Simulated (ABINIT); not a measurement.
# BiS in ABINIT: equation of state

Aim: energy against volume of BiS in PBEsol, for its equilibrium volume and stiffness.

All numbers are computed with ABINIT 10.8.3 (patched build); they aren't measurements. Logs are shortened: lines on timing, memory, paths and dates and some standing lists are left out, and cuts for length are marked. The log counts tension as positive stress, the text compression.

### 1 The structure

The cell holds a slab with vacuum, 4 atoms: a = 3.996 Å, b = 3.996 Å, c = 11.050 Å, α = 96.14°, β = 96.14°, γ = 89.14°.

### 2 Equation of state, PBEsol

Input file run.abi:

```
# Datasets: one volume each
ndtset 7
getwfk -1
scalecart1 3*0.9795861087
scalecart2 3*0.9864848297
scalecart3 3*0.9932883884
scalecart4 3*1.0000000000
scalecart5 3*1.0066227096
scalecart6 3*1.0131594038
scalecart7 3*1.0196128224

# Pseudopotentials
pp_dirpath "./"
pseudos "Bi.GGA_PBE-JTH.xml, S.GGA_PBE-JTH.xml"

# Structure
acell 7.5521300918 7.5521300918 20.882163401
rprim
     0.7124154777    -0.7017579263     0.0000000000
     0.7124154777     0.7017579263     0.0000000000
    -0.1500662650     0.0000000000     0.9886759409
ntypat 2
znucl 83 16
natom 4
typat 1 1 2 2
xred
     0.8108250000     0.8108250000     0.6572910000
     0.1891750000     0.1891750000     0.3427090000
     0.2663910000     0.2663910000     0.6144050000
     0.7336090000     0.7336090000     0.3855950000
chkprim 0
chksymtnons 0
tolsym 1.0e-6

# Plane-wave basis
ecut 22.0
pawecutdg 44.0
pawxcdev 0

# k points
kptopt 1
ngkpt 7 7 3
nshiftk 1
shiftk 0.0 0.0 0.0

# Exchange and correlation
ixc -116133

# Bands and occupations
nband 26
occopt 3
tsmear 0.00183747

# SCF cycle
nstep 100
tolvrs 1.0e-9

# Output
iomode 3
prtwf 1
prtden 0
prteig 0
prtebands 0
enunit 1
prtvol 2
```

Potentials or basis: JTH PAW PBE v2.0.

Started as:

```sh
> abinit run.abi > log 2>&1
```

run.abo:

```text
.Version 10.8.3 of ABINIT
 DATASET    1 : space group C2/m (# 12); Bravais mC (1-face-center monocl.)
================================================================================
 Values of the parameters that define the memory need for DATASET  1.
     intxc =       0    ionmov =       0      iscf =      17    lmnmax =      18
     lnmax =       6     mgfft =      90  mpssoang =       3    mqgrid =    6039
     natom =       4  nloc_mem =       2    nspden =       1   nspinor =       1
    nsppol =       1      nsym =       4    n1xccc =       1    ntypat =       2
    occopt =       3   xclevel =       2
       mpw =        5474          nfft =       92160          nkpt =          44
 PAW method is used; the additional fine FFT grid is defined by:
   mgfftf=       125    nfftf =    288000
================================================================================
================================================================================
[... 71 lines left out ...]
 DATASET    7 : space group C2/m (# 12); Bravais mC (1-face-center monocl.)
================================================================================
 Values of the parameters that define the memory need for DATASET  7.
     intxc =       0    ionmov =       0      iscf =      17    lmnmax =      18
     lnmax =       6     mgfft =      90  mpssoang =       3    mqgrid =    6286
     natom =       4  nloc_mem =       2    nspden =       1   nspinor =       1
    nsppol =       1      nsym =       4    n1xccc =       1    ntypat =       2
    occopt =       3   xclevel =       2
       mpw =        6191          nfft =      116640          nkpt =          44
 PAW method is used; the additional fine FFT grid is defined by:
   mgfftf=       128    nfftf =    294912
================================================================================
================================================================================

--------------------------------------------------------------------------------
------------- Echo of variables that govern the present computation ------------
--------------------------------------------------------------------------------
 -outvars: echo values of preprocessed input variables --------
            acell      7.5521300918E+00  7.5521300918E+00  2.0882163401E+01 Bohr
              amu      2.08980370E+02  3.20660000E+01
          chkprim           0
      chksymtnons           0
             ecut      2.20000000E+01 Hartree
           enunit           1
           getwfk          -1
              ixc     -116133
           jdtset        1    2    3    4    5    6    7
         kptrlatt        7    0    0      0    7    0      0    0    3
          kptrlen1     5.17857321E+01
          kptrlen2     5.21504324E+01
          kptrlen3     5.25101019E+01
          kptrlen4     5.28649106E+01
          kptrlen5     5.32150196E+01
          kptrlen6     5.35605813E+01
          kptrlen7     5.39017407E+01
            natom           4
            nband          26
           ndtset           7
            ngfft1         32      32      90
            ngfft2         32      32      90
            ngfft3         32      32      90
            ngfft4         32      32      90
            ngfft5         36      36      90
            ngfft6         36      36      90
            ngfft7         36      36      90
          ngfftdg1         48      48     125
          ngfftdg2         48      48     125
          ngfftdg3         48      48     125
          ngfftdg4         48      48     128
          ngfftdg5         48      48     128
          ngfftdg6         48      48     128
          ngfftdg7         48      48     128
             nkpt          44
            nstep         100
             nsym           4
           ntypat           2
           occopt           3
        pawecutdg      4.40000000E+01 Hartree
         pawxcdev           0
           prtden           0
        prtebands           0
           prteig           0
           prtvol           2
            rprim1     6.9787230558E-01 -6.8743231627E-01  0.0000000000E+00
                       6.9787230558E-01  6.8743231627E-01  0.0000000000E+00
                      -1.4700282858E-01  0.0000000000E+00  9.6849321771E-01
            rprim2     7.0278706119E-01 -6.9227354842E-01  0.0000000000E+00
                       7.0278706119E-01  6.9227354842E-01  0.0000000000E+00
                      -1.4803809387E-01  0.0000000000E+00  9.7531381719E-01
            rprim3     7.0763402172E-01 -6.9704799966E-01  0.0000000000E+00
                       7.0763402172E-01  6.9704799966E-01  0.0000000000E+00
                      -1.4905907852E-01  0.0000000000E+00  9.8204033199E-01
            rprim4     7.1241547770E-01 -7.0175792630E-01  0.0000000000E+00
                       7.1241547770E-01  7.0175792630E-01  0.0000000000E+00
                      -1.5006626500E-01  0.0000000000E+00  9.8867594090E-01
            rprim5     7.1713359852E-01 -7.0640546526E-01  0.0000000000E+00
                       7.1713359852E-01  7.0640546526E-01  0.0000000000E+00
                      -1.5106011029E-01  0.0000000000E+00  9.9522365455E-01
            rprim6     7.2179044064E-01 -7.1099264222E-01  0.0000000000E+00
                       7.2179044064E-01  7.1099264222E-01  0.0000000000E+00
                      -1.5204104758E-01  0.0000000000E+00  1.0016863268E+00
            rprim7     7.2638795594E-01 -7.1552137988E-01  0.0000000000E+00
                       7.2638795594E-01  7.1552137988E-01  0.0000000000E+00
                      -1.5300948800E-01  0.0000000000E+00  1.0080666665E+00
          spgroup          12
           tolsym      1.00000000E-06
           tolvrs      1.00000000E-09
           tsmear      1.83747000E-03 Hartree
            typat      1  1  2  2
           useylm           1
           xangst1     3.4550350442E+00  7.9703296568E-17  7.0344620638E+00
                       4.9850493660E-01  2.0296201365E-17  3.6677414713E+00
                       4.8786137872E-01 -5.7614161453E-17  6.5754873630E+00
                       3.4656786021E+00  3.9762473106E-16  4.1267161721E+00
           xangst2     3.4793670785E+00  4.8233708661E-17  7.0840021611E+00
                       5.0201565041E-01 -2.8865630268E-18  3.6935714876E+00
                       4.9129713542E-01 -1.6969105795E-16  6.6217951376E+00
                       3.4900855935E+00 -2.9233931841E-17  4.1557785111E+00
           xangst3     3.5033634720E+00  5.9673191777E-17  7.1328588927E+00
                       5.0547793674E-01 -9.6809282309E-17  3.7190451995E+00
                       4.9468549863E-01  4.9266912408E-18  6.6674641338E+00
                       3.5141559102E+00  3.2209399292E-17  4.1844399584E+00
           xangst4     3.5270355649E+00 -2.2381828874E-16  7.1810553470E+00
                       5.0889343180E-01  1.0631734408E-16  3.7441746455E+00
                       4.9802806960E-01 -5.8242730472E-17  6.7125159336E+00
                       3.5379009271E+00 -2.1077247121E-17  4.2127140590E+00
           xangst5     3.5503940972E+00 -2.0776013782E-16  7.2286133912E+00
[... 24 lines left out ...]
                       9.6166921338E-01  2.0091066275E-16  7.0754646476E+00
                       9.4113665455E-01 -1.1006280942E-16  1.2684816730E+01
                       6.6856638127E+00 -3.9830224547E-17  7.9608758182E+00
            xcart5     6.7092724827E+00 -3.9260976036E-16  1.3660099579E+01
                       9.6803806931E-01 -5.1479449488E-17  7.1223233953E+00
                       9.4736952931E-01  4.0688571621E-16  1.2768824588E+01
                       6.7299410227E+00  4.8180317443E-16  8.0135983869E+00
            xcart6     6.7528404075E+00  3.7699702884E-16  1.3748804010E+01
                       9.7432420688E-01 -8.1941630067E-17  7.1685735440E+00
                       9.5352145182E-01  1.5003064979E-17  1.2851741356E+01
                       6.7736431625E+00 -1.6102465267E-16  8.0656361977E+00
            xcart7     6.7958532895E+00  3.8495433242E-16  1.3836378371E+01
                       9.8053026087E-01 -2.4083131580E-16  7.2142344791E+00
                       9.5959500061E-01 -5.2490152955E-19  1.2933601788E+01
                       6.8167885497E+00 -1.5531827509E-16  8.1170110618E+00
             xred      8.1082500000E-01  8.1082500000E-01  6.5729100000E-01
                       1.8917500000E-01  1.8917500000E-01  3.4270900000E-01
                       2.6639100000E-01  2.6639100000E-01  6.1440500000E-01
                       7.3360900000E-01  7.3360900000E-01  3.8559500000E-01
            znucl       83.00000   16.00000

================================================================================

 chkinp: Checking input parameters for consistency, jdtset=   1.

 chkinp: Checking input parameters for consistency, jdtset=   2.
[... 48 lines left out ...]
- pspini: atom type   2  psp file is ./S.GGA_PBE-JTH.xml
 Pseudopotential format is: paw10
 basis_size (lnmax)=  4 (lmn_size=  8), orbitals=   0   0   1   1
 Spheres core radius: rc_sph= 1.90380259
 Shapefunction is SIN type: shapef(r)=[sin(pi*r/rshp)/(pi*r/rshp)]**2
 Radius for shape functions =  1.40128485
 Compensation charge density is not taken into account in XC energy/potential

   2.62072602E+03                                ecore*ucvol(ha*bohr**3)
--------------------------------------------------------------------------------

================================================================================

--- !BeginCycle
iteration_state: {dtset: 1, }
solver: {iscf: 17, nstep: 100, nline: 4, wfoptalg: 10, }
tolerances: {tolvrs: 1.00E-09, }
...
[... 4548 lines left out ...]
-Cartesian components of stress tensor (GPa)         [Pressure= -3.0674E+00 GPa]
- sigma(1 1)=  3.82861333E+00  sigma(3 2)=  0.00000000E+00
- sigma(2 2)=  3.49687107E+00  sigma(3 1)= -1.60773075E-01
- sigma(3 3)=  1.87673609E+00  sigma(2 1)=  0.00000000E+00

== END DATASET(S) ==============================================================
================================================================================

 -outvars: echo values of variables after computation  --------
            acell      7.5521300918E+00  7.5521300918E+00  2.0882163401E+01 Bohr
           etotal1    -1.6499511370E+02
           etotal2    -1.6499552100E+02
           etotal3    -1.6499526945E+02
           etotal4    -1.6499441123E+02
           etotal5    -1.6499303888E+02
           etotal6    -1.6499120129E+02
           etotal7    -1.6498894339E+02
            fcart1    -2.5259026166E-03 -3.2140737188E-20  4.5620668511E-03
                       2.5259026166E-03  7.2559778393E-21 -4.5620668511E-03
                       2.5987706428E-03  1.0215356427E-19 -3.8174706516E-04
                      -2.5987706428E-03 -7.7268804918E-20  3.8174706516E-04
            fcart2    -1.3093979788E-03 -3.4393168415E-20  1.7052296502E-03
                       1.3093979788E-03  3.4393168415E-20 -1.7052296502E-03
                       1.2567582719E-03  4.1916024425E-20 -9.1369481868E-04
                      -1.2567582719E-03 -4.1916024425E-20  9.1369481868E-04
            fcart3    -1.7963988353E-04  2.1557877679E-21 -9.4933674426E-04
                       1.7963988353E-04  2.8519220892E-22  9.4933674426E-04
[... 66 lines left out ...]
                       5.0889343180E-01  1.0631734408E-16  3.7441746455E+00
                       4.9802806960E-01 -5.8242730472E-17  6.7125159336E+00
                       3.5379009271E+00 -2.1077247121E-17  4.2127140590E+00
           xangst5     3.5503940972E+00 -2.0776013782E-16  7.2286133912E+00
                       5.1226368522E-01 -2.7241751480E-17  3.7689712269E+00
                       5.0132636487E-01  2.1531464832E-16  6.7569709773E+00
                       3.5613314175E+00  2.5495925988E-16  4.2406136408E+00
           xangst6     3.5734492501E+00  1.9949823610E-16  7.2755537541E+00
                       5.1559016596E-01 -4.3361643226E-17  3.7934457516E+00
                       5.0458182207E-01  7.9392800750E-18  6.8008486413E+00
                       3.5844575940E+00 -8.5210576528E-17  4.2681508644E+00
           xangst7     3.5962106870E+00  2.0370905981E-16  7.3218961102E+00
                       5.1887426830E-01 -1.2744244391E-16  3.8176084779E+00
                       5.0779580568E-01 -2.7776592722E-19  6.8441673164E+00
                       3.6072891496E+00 -8.2190891558E-17  4.2953372716E+00
             xred      8.1082500000E-01  8.1082500000E-01  6.5729100000E-01
                       1.8917500000E-01  1.8917500000E-01  3.4270900000E-01
                       2.6639100000E-01  2.6639100000E-01  6.1440500000E-01
                       7.3360900000E-01  7.3360900000E-01  3.8559500000E-01
 Calculation completed.
```

Run time: 38 min. Hardware: 1 thread of Arm Neoverse V1, shared host; peak memory 0.39 GiB.

What came out:

- Equilibrium volume: 41.96 Å³/atom
- Bulk modulus at fixed shape and positions: 40 GPa
- Pressure derivative of the bulk modulus: 4.8

Energy against volume, from the lowest point:
```
volume (Å³/atom)  energy (meV/atom)
          41.001               2.77
          41.873               0.00
          42.745               1.71
          43.618               7.55
          44.490              16.89
          45.362              29.39
          46.235              44.75
```

Caveat: pressures at fixed basis lie under the slope of the energies; the cell was scaled at fixed shape and fractional positions, which overstates the stiffness of a crystal with free parameters, most of all of layers and chains; the PAW data sets were made with another functional, which shifts forces and pressure a little.
